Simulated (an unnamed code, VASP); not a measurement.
# Two plane-wave programs on ZrS2

Contents of INCAR:

```
SYSTEM = ZrS2
PREC = Accurate ; ENCUT = 520
EDIFF = 1E-7 ; ISMEAR = 0
SIGMA = 0.05 ; LREAL = .FALSE.
LASPH = .TRUE. ; NELM = 100
ALGO = Fast ; ISIF = 2
LWAVE = .FALSE. ; LCHARG = .FALSE.
GGA = PS ; NBANDS = 19
```

The input KPOINTS:

```
regular mesh
0
G
  9 9 6
  0 0 0
```

POSCAR

```
ZrS2
1.0
    3.6278318689      0.0000000000      0.0000000000
   -1.8139159344      3.1417945591      0.0000000000
    0.0000000000      0.0000000000      5.8856979426
Zr S
1 2
Direct
    0.0000000000      0.0000000000      0.0000000000
    0.3987187721      0.7974375442      0.2952298593
    0.7320521055      0.4641042109      0.8015989597
```

Input for the unnamed code:

```yaml
crystal:
  lattice:
    - [3.6278318689, 0.0, 0.0]
    - [-1.8139159344, 3.1417945591, 0.0]
    - [0.0, 0.0, 5.8856979426]
  atoms:
    - { symbol: Zr, position: [0.0, 0.0, 0.0] }
    - { symbol: S, position: [0.3987187721, 0.7974375442, 0.2952298593] }
    - { symbol: S, position: [0.7320521055, 0.4641042109, 0.8015989597] }
basis:
  ecutwfc: 420
kpoints:
  mp_grid: { grid: [9, 9, 6] }
hamiltonian:
  xc: pbesol
scf:
  occupations: { method: gaussian, width: 0.05 }
output:
  forces: true
  stress: true
  eigenvalues: true
```

Change from the starting cell: all S atoms moved -0.500 Å, as atom 2 towards its neighbour atom 1 (Zr) at 2.549 Å.

Alike in both runs: task single point; functional PBEsol; k mesh 9 × 9 × 6; occupations gaussian, width 0.05 eV; no spin polarisation.

```csv
,VASP,unnamed code
version,VASP 6.6.1,unnamed code
potentials or method,"VASP PAW PBE potentials, release 64 (Zr_sv, S)","scalar-relativistic, plane waves, PAW"
plane-wave cutoff (eV),520,420
valence electrons in the cell,24,24
```

|  | VASP | unnamed code | unnamed code less VASP |
| --- | --- | --- | --- |
| gap on the k mesh at the Fermi level (eV) | 0.46 | 0.46 | -0.001 |
| least direct gap on the mesh (eV) | 1.32 | 1.31 | -0.007 |
| pressure (GPa) | 10.9 | 10.9 | -0.04 |
| largest component of the traceless stress (GPa) | 19.23 | 19.19 | -0.045 |
| rms of the force components (eV/Å) | 4.507 | 4.494 | -0.0128 |

Atom by atom the forces differ by 0.014 eV/Å (rms over components). The functional is the same, so the differences come from potentials, cutoffs and numerics.

Caveats: the PAW data sets were made with another functional, which shifts forces and pressure a little (VASP); an odd mesh through Γ misses points on the zone boundary, where band edges often lie; this functional lacks dispersion, which binds the layers, so the pressure and a relaxed spacing across them are unreliable.
